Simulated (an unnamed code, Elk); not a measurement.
# Where the states of Ca lie

```
CELL_PARAMETERS angstrom
3.98000 0.00000 0.00000
-1.99000 3.44678 0.00000
0.00000 0.00000 6.52000
ATOMIC_POSITIONS crystal
Ca 0.33333 0.66667 0.25000
Ca 0.66667 0.33333 0.75000
```

Structure: COD 9008489, as refined from experiment and not relaxed. It was measured hot, at 723 K.

Theory: DFT, PBE, all-electron APW+lo, Dirac cores, scalar-relativistic bands (Elk 11.2.3 with local patches).

Numerical set-up: a Γ-centred 10×10×5 k mesh, Fermi–Dirac smearing of 0.0816 eV, R·Kmax = 8 on the mean sphere radius, lmax = 10, no spin polarisation; local orbitals for empty d or f shells were added to the species files; the unnamed code's LAPW agrees with Elk's plain run of this crystal in finding no gap (where the two part, Elk's levels and gaps are left out).

States per eV and cell, averaged over 0.6 eV, from -4.4 to 6.4 eV, with energies (bin centres) from the Fermi level; empty bins are left out. The partial columns, the largest 3 alone, are parts inside the muffin-tin spheres by angular momentum, or the part between the spheres (interstitial), summed over atoms of an element.

```csv
E (eV),total,interstitial,Ca d,Ca s
-4.2,0.02,0.02,0.00,0.00
-3.6,0.27,0.24,0.00,0.03
-3.0,0.53,0.47,0.00,0.05
-2.4,0.72,0.63,0.01,0.06
-1.9,0.98,0.85,0.03,0.07
-1.3,1.40,1.18,0.09,0.09
-0.7,1.70,1.37,0.20,0.08
-0.1,2.21,1.71,0.37,0.03
0.5,3.98,2.78,1.06,0.02
1.0,2.74,1.65,1.02,0.01
1.6,4.94,2.62,2.22,0.02
2.2,4.22,1.80,2.38,0.01
2.8,3.61,1.25,2.33,0.01
3.3,6.14,1.68,4.41,0.02
3.9,6.66,1.59,4.97,0.05
4.5,2.26,0.78,1.33,0.11
5.1,2.91,1.31,1.28,0.24
5.7,2.25,1.12,0.90,0.11
6.2,2.03,1.12,0.70,0.07
```

Question: Which of the resolved shells contributes most within 0.3 eV of the Fermi level?

Answer: Ca d, with 21 % of all states there; Ca p follows with 4 %.

Wall-clock times with 2 atoms in the input: unnamed code, 10 s on one thread (processor not recorded). The times give a sense of scale. Some hosts were shared with other jobs. The unnamed code was a development build.
